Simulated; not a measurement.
# AlAs: from supercell energies to defect levels (H interstitial)

Level of theory: DFT PBE, scalar-relativistic, plane waves, PAW. (420 eV cutoff, 2×2×2 k-mesh, Gaussian smearing of 0.01 eV, collinear spin in charge 0 alone)

Host crystal, relaxed:

```
Al As
1.0
     0.00000    2.86396    2.86396
     2.86396    0.00000    2.86396
     2.86396    2.86396    0.00000
Al As
1 1
Direct
  0.00000 0.00000 0.00000
  0.75000 0.75000 0.75000
```

The H interstitial was set at (0.250, 0.250, 0.250) of the host cell, in a supercell of 32 sites (752 Å³), relaxed at fixed cell in each charge q. The host's Kohn–Sham gap is 1.50 eV and its static dielectric constant 11.6 (mean). For each charge: the supercell's free energy over the neutral one with q electrons exchanged at the valence band top, F(q) − F(0) + qE_v; the image-charge term; and the term that aligns the potential far from the defect with the host's.

```tsv
q	F(q) − F(0) + qE_v (eV)	image charge (eV)	alignment (eV)
+1	0.114	0.198	-0.139
0	0.000	0.000	0.000
-1	0.034	0.198	-0.073
```

Q: Add the terms and find the levels between neighbouring charges, ε(q/q′) = [A(q′) − A(q)]/(q − q′), with and without the two corrections.

A: A(q): 0.172 eV for +1, 0.000 eV for 0, 0.158 eV for -1.
```csv
level,corrected (eV over E_v),uncorrected (eV)
(+1/0),-0.17,-0.11
(0/-1),0.16,0.03
```

As a check, a point charge in a simple cubic cell of this volume has q²αe²/(2εL) = 0.194 q² eV (e² = 14.40 eV Å, α = 2.837, L = 9.09 Å); the shape of the real cell can change it somewhat. The term grows as q², so it pushes donor levels down and acceptor levels up. The program doubts the alignment for q = -1, so levels beside it are uncertain by about that term.

Q: Which of these charges is lowest with the Fermi level at the valence band top, at mid-gap and at the conduction band bottom?

A: The line A(q) + qE_F that lies lowest gives the charge: 0 at E_F = 0.00 eV, -1 at E_F = 0.75 eV, -1 at E_F = 1.50 eV. (+1/0) falls outside this Kohn–Sham gap, so the change of charge isn't reached within it; the real gap is usually wider and may hold a localised level, while a level that comes from a carrier in the host's bands only marks the band edge and moves with it. In charge +1, 0 the cell has partly filled levels, from a carrier spread over the host's bands, a defect level that the small cell broadens into a band, or a degenerate defect level that the symmetric start can't split, so the levels beside it are doubtful. In charge +1 the extra carrier may sit in the host's bands, sampled away from their edge; a term of -0.17 eV would put the level beside it at that edge (it also undoes corrections that don't apply to a spread carrier) and isn't included above. Charges beyond those computed could lie lower near the band edges.

Q: The neutral defect forms at 1.88 eV with atoms taken from and returned to the elements. What are the formation energies at those three Fermi levels, and what share of sites would hold the defect at 1200 K with E_F at mid-gap, if the host still stood at that temperature?

A: E_f = E_f(0) + A(q) + qE_F = 1.88, 1.29, 0.54 eV. In the dilute limit the share is exp(−E_f/k_BT) = exp(−1.291/0.1034) = 3.8×10⁻⁶, leaving out degeneracy and vibrational entropy. This is the H-rich limit; a poorer supply of H, or a competing compound of it, raises E_f. The small cell and the narrow Kohn–Sham gap leave errors of tenths of an eV or more, which change the share by orders of magnitude.

Cost: 7 of the runs behind this took 1.9 s to 2.4 min of wall time each (median 16 s), on 1 to 4 threads of Intel Xeon Platinum 8259CL (Skylake/Cascade Lake), where recorded. For example: PBE single point (32 atoms), 11 s on 4 threads; PBE relaxation (3 runs, 33 atoms), 54 s to 2.4 min each on 4 threads. Launch command of the longest: `dft run input.yaml --threads 4 --pin off --max-ram 8192MiB --backend cpu --events-out ev --progress --plain --runs-dir out`. The times give a sense of scale, and aren't a controlled comparison. Some machines were shared, and the program was a development build.
